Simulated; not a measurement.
HF on a (100) slab of InP (Fm-3m (No. 225)), 3 planes, outer planes InP (top) and InP (bottom), 1 a cell of 59.8 Å², relaxed and still whole (its atoms last):

```yaml
crystal:
  lattice:
    - [7.73375, 0.00000, 0.00000]
    - [0.00000, 7.73375, 0.00000]
    - [0.00000, 0.00000, 24.37008]
  atoms:
    - { symbol: In, position: [0.25000, 0.25000, 0.32827] }
    - { symbol: In, position: [0.25000, 0.75000, 0.32827] }
    - { symbol: In, position: [0.75000, 0.25000, 0.32827] }
    - { symbol: In, position: [0.75000, 0.75000, 0.32827] }
    - { symbol: P, position: [0.50000, 0.50000, 0.32827] }
    - { symbol: P, position: [0.50000, 0.00000, 0.32827] }
    - { symbol: P, position: [0.00000, 0.50000, 0.32827] }
    - { symbol: P, position: [0.00000, 0.00000, 0.32827] }
    - { symbol: In, position: [0.50080, 0.49936, 0.44098] }
    - { symbol: In, position: [0.49943, 0.99967, 0.44154] }
    - { symbol: In, position: [0.00053, 0.50063, 0.44156] }
    - { symbol: In, position: [0.00042, 0.99965, 0.44111] }
    - { symbol: P, position: [0.75183, 0.75167, 0.43993] }
    - { symbol: P, position: [0.75204, 0.24819, 0.44026] }
    - { symbol: P, position: [0.24889, 0.75122, 0.43972] }
    - { symbol: P, position: [0.24840, 0.24833, 0.43995] }
    - { symbol: In, position: [0.74980, 0.75123, 0.55051] }
    - { symbol: In, position: [0.74932, 0.25072, 0.55062] }
    - { symbol: In, position: [0.25179, 0.74832, 0.55157] }
    - { symbol: In, position: [0.24877, 0.25026, 0.55055] }
    - { symbol: P, position: [0.98921, 0.00971, 0.55865] }
    - { symbol: P, position: [0.00710, 0.50809, 0.55462] }
    - { symbol: P, position: [0.49098, 0.99397, 0.55454] }
    - { symbol: P, position: [0.50726, 0.49389, 0.55349] }
    - { symbol: F, position: [0.15432, 0.84599, 0.66271] }
    - { symbol: H, position: [0.08357, 0.91617, 0.63894] }
```

Theory: DFT PBE+D3(BJ), scalar-relativistic, plane waves, PAW. Settings: cutoff 420 eV, Γ-centred mesh 3×3×1 on the computed 26-atom cell, Gaussian smearing of 0.10 eV; no spin polarisation. The cell repeats along c with a dipole correction in the vacuum.

It binds with 0.32 eV a molecule against the clean slab and the free molecule (no zero-point or thermal terms); its shortest contact is H–P 2.21 Å. Take first-order desorption with no barrier to adsorption, no reaction on the face and an assumed prefactor of 10^13 s⁻¹.

(1) How long does a molecule stay at 573 K?

(2) Where does its peak lie in a desorption experiment heated at 1 K/s?

(3) Is this physisorption or chemisorption?

The clean reference is an ideal cut relaxed in this small cell. Real faces with dangling bonds reconstruct or are passivated, and a lower clean face would weaken the binding, shorten τ and lower T_p.

## Answers

(1) τ = ν⁻¹·exp(E/k_BT) with k_BT = 0.0494 eV: E/k_BT = 6.5, so τ ≈ 7×10^-11 s. At about one hit a site a second (10⁻⁶ mbar) the coverage is near τ × 1 s⁻¹, so a layer needs more than atmospheric pressure.

(2) The peak obeys E/(k_B·T_p²) = (ν/β)·exp(−E/k_BT_p). Solving gives T_p ≈ 119 K (E/k_BT_p = 31.3). An error of 0.1 eV in E moves it by about 37 K, and larger molecules have larger prefactors, which lowers it.

(3) The tightest contact, F–In 2.91 Å, is 1.46 times the sum of covalent radii, and deformation and lateral interaction add up to +0.06 eV; under 0.01 e cross the plane between them. This is physisorption.

The reference crystal is the rock-salt form of InP, which isn't its usual structure.

Wall-clock times, where recorded: PBE+D3(BJ) cell relaxation (2 atoms), 4.3 s on 4 threads; PBE+D3(BJ) single point (3 runs, 2 to 26 atoms), 4.1 to 29 s each on 4 threads; PBE+D3(BJ) relaxation (5 runs, 2 to 26 atoms), 37 s to 11 min each on 1 to 4 threads. They ran on Arm Neoverse V1 or Intel Xeon Platinum 8375C (Ice Lake), where recorded. Launch command of the longest: `dft run input.yaml --threads 4 --pin off --max-ram 10240MiB --backend cpu --events-out ev --progress --plain --runs-dir out`. This isn't a like-for-like benchmark. Some hosts were shared, so the times are rough. The program was a development build.
